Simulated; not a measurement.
## Gradients around a point defect in CdTe with iodine replacing Te

Defect: iodine replacing Te, cell charge +1, 54 atoms; a supercell of CdTe (zinc blende type, F-43m) built from a COD entry, with the ions relaxed around the defect (PBE).

```xyz
54
Lattice="0.0000 9.4200 9.4200 9.4200 0.0000 9.4200 9.4200 9.4200 0.0000" Properties=species:S:1:pos:R:3 pbc="T T T"
Cd   -0.1052   -0.1052   -0.1052
Cd    3.2452    3.2452   -0.1052
Cd    6.2800    6.2800    0.0156
Cd    3.2452   -0.1052    3.2452
Cd    6.3190    3.1284    3.1284
Cd    9.4316    6.2410    3.1284
Cd    6.2800    0.0156    6.2800
Cd    9.4316    3.1284    6.2410
Cd   12.5444    6.2800    6.2800
Cd   -0.1052    3.2452    3.2452
Cd    3.1284    6.3190    3.1284
Cd    6.2410    9.4316    3.1284
Cd    3.1284    3.1284    6.3190
Cd    6.2800    6.2800    6.2800
Cd    9.4316    9.4316    6.3190
Cd    6.2410    3.1284    9.4316
Cd    9.4316    6.3190    9.4316
Cd   12.5826    9.3974    9.3974
Cd    0.0156    6.2800    6.2800
Cd    3.1284    9.4316    6.2410
Cd    6.2800   12.5444    6.2800
Cd    3.1284    6.2410    9.4316
Cd    6.3190    9.4316    9.4316
Cd    9.3974   12.5826    9.3974
Cd    6.2800    6.2800   12.5444
Cd    9.3974    9.3974   12.5826
Cd   12.5826   12.5826   12.5826
I     1.5700    1.5700    1.5700
Te    4.7144    4.7144    1.6110
Te    7.8456    7.8456    1.6110
Te    4.7144    1.6110    4.7144
Te    7.8457    4.7143    4.7143
Te   10.9490    7.8456    4.7144
Te    7.8456    1.6110    7.8456
Te   10.9490    4.7144    7.8456
Te   14.1445    7.8355    7.8355
Te    1.6110    4.7144    4.7144
Te    4.7143    7.8457    4.7143
Te    7.8456   10.9490    4.7144
Te    4.7143    4.7143    7.8457
Te    7.8457    7.8457    7.8457
Te   10.9900   10.9900    7.8799
Te    7.8456    4.7144   10.9490
Te   10.9900    7.8799   10.9900
Te   14.1001   10.9900   10.9900
Te    1.6110    7.8456    7.8456
Te    4.7144   10.9490    7.8456
Te    7.8355   14.1445    7.8355
Te    4.7144    7.8456   10.9490
Te    7.8799   10.9900   10.9900
Te   10.9900   14.1001   10.9900
Te    7.8355    7.8355   14.1445
Te   10.9900   10.9900   14.1001
Te   14.1445   14.1445   14.1445
```

Atom numbers follow the list; atoms alike are taken as one site, whose name carries the number of the first.

The defect sits at fractional position (0.0833, 0.0833, 0.0833).

All values are calculated (DFT, PBE, plane waves and PAW (field gradients read without the response of the frozen cores, which leaves them typically 4 to 6 % off), scalar-relativistic, 420 eV cutoff, Γ-centred 2×2×2 k-points, Fermi–Dirac smearing 0.01 eV, cell charge +1), not measured.

C_Q = eQV_zz/h, which is 24.18 MHz for Q = 1 b and V_zz = 10²¹ V/m²; η = (V_xx − V_yy)/V_zz.

Moments used: Q(127I) = -688.2 mb. A dash for C_Q marks nuclei without such a moment.

**Question.** What gradients do the nuclei at and around the defect feel?

**Answer.** The run is not spin-polarised.

```json
{"site": "I", "atoms alike": "1", "distance (Å)": "0.00", "V_zz (10²¹ V/m²)": "0.00", "η": "–", "C_Q (MHz)": "0"}
{"site": "Cd1", "atoms alike": "4", "distance (Å)": "2.90", "V_zz (10²¹ V/m²)": "12.88", "η": "0.00", "C_Q (MHz)": "–"}
{"site": "Te29", "atoms alike": "12", "distance (Å)": "4.45", "V_zz (10²¹ V/m²)": "3.88", "η": "0.04", "C_Q (MHz)": "–"}
{"site": "Cd5", "atoms alike": "12", "distance (Å)": "5.24", "V_zz (10²¹ V/m²)": "-1.32", "η": "0.81", "C_Q (MHz)": "–"}
{"site": "Te42", "atoms alike": "6", "distance (Å)": "6.31", "V_zz (10²¹ V/m²)": "1.17", "η": "0.88", "C_Q (MHz)": "–"}
{"site": "Cd3", "atoms alike": "6", "distance (Å)": "6.84", "V_zz (10²¹ V/m²)": "0.45", "η": "0.51", "C_Q (MHz)": "–"}
{"site": "Te36", "atoms alike": "4", "distance (Å)": "7.69", "V_zz (10²¹ V/m²)": "-0.50", "η": "0.00", "C_Q (MHz)": "–"}
{"site": "Cd14", "atoms alike": "1", "distance (Å)": "8.16", "V_zz (10²¹ V/m²)": "0.00", "η": "–", "C_Q (MHz)": "–"}
```

The nearest sites are listed, then the nearest (where missing) and the farthest of each element: 8 of 10 sites, with |V_zz| up to 1.16 on the others.

In the pure host every site is cubic and has no gradient, so all of these come from the defect and its images.

The impurity has 4 Cd at 2.90 Å.

The defect repeats with the cell of 54 atoms, so it feels its images. Cd3, Te36 and Cd14 lie about as near to a second image as to the first, so V_zz and η there (zeros too) aren't those beside a lone defect. The relaxation keeps the site symmetry -43m of the start, so the impurity can't leave its site; a start off the site could end lower. A uniform background compensates the cell's charge. Without spin–orbit coupling the gradients at and beside I and Te can be off by some per cent, at some sites by more. The cell keeps the host's lattice, and with the defect in it the PBE pressure is 8 GPa (in a charged cell this depends on the convention for the mean potential). Where η is near 1 the sign of V_zz means little.

The relaxation (5 steps) took 12 min of wall time (46 min of CPU time) and 5.9 GiB at its peak, on 4 threads of Arm Neoverse N1 (aarch64; 40 cores open to the job, memory cap 8.0 GiB, no GPU), a shared host with a load of 0.9 a core.
